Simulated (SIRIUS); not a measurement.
## AlCu: single point with PBE

Crystal: AlCu.

```
Cu Al
1.0
     4.05572    0.00000    0.00000
     2.01030    5.98666    0.00000
     2.02130    2.08932    5.61687
Cu Al
5 5
Direct
  0.09715 0.22239 0.56470
  0.88608 0.77450 0.44687
  0.25687 0.76221 0.71859
  0.74202 0.23910 0.27522
  0.99276 0.99859 0.99633
  0.37722 0.01229 0.23728
  0.61125 0.00091 0.76138
  0.16080 0.53665 0.15280
  0.83968 0.46447 0.84593
  0.50562 0.51008 0.49959
```

The cell comes from a database or a generator and needn't be the stable form of this composition.

The cell isn't the ideal one: atoms moved at random, drawn with an rms of 0.05 Å.

```json
{
  "Program": "SIRIUS 7.12.0",
  "Task": "single point",
  "Functional": "PBE",
  "Potentials or basis": "PseudoDojo 0.4.1 PBE standard (scalar relativistic)",
  "Cutoff": "1254 eV",
  "Density cutoff": "5016 eV",
  "k mesh": "7 × 5 × 5",
  "Occupations": "fermi-dirac, width 0.05 eV",
  "Spin": "no spin polarisation",
  "Libxc names": "[\"XC_GGA_X_PBE\", \"XC_GGA_C_PBE\"]",
  "Energy tol": "1e-08 Ha",
  "Density tol": "1e-06",
  "Mixer": "anderson",
  "Mixing beta": "0.7",
  "Max scf": "100",
  "Radial cutoff for the potentials' integrals": "6.5 bohr"
}
```

* Pressure: 4.2 GPa
* Largest force: 0.907 eV/Å
* Band gap on the k mesh: none (metal or under the smearing width)

Forces in eV/Å, atoms in the order of the input:
```
Cu   0.221  0.264 -0.571
Cu   0.243  0.075 -0.206
Cu  -0.094  0.205  0.421
Cu   0.043  0.368  0.084
Cu   0.202  0.091  0.406
Al  -0.286 -0.093 -0.062
Al   0.011 -0.173  0.028
Al  -0.066  0.028 -0.133
Al   0.162 -0.025  0.329
Al  -0.436 -0.739 -0.294
```

Stress tensor (GPa, compression positive):
```
 4.86  0.06 -0.13
 0.06  4.05 -0.07
-0.13 -0.07  3.54
```

Run time: 21 min on 4 threads of Intel(R) Xeon(R) Platinum 8259CL CPU @ 2.50GHz (Skylake/Cascade Lake), with other jobs on the host, peak memory 6.2 GiB.
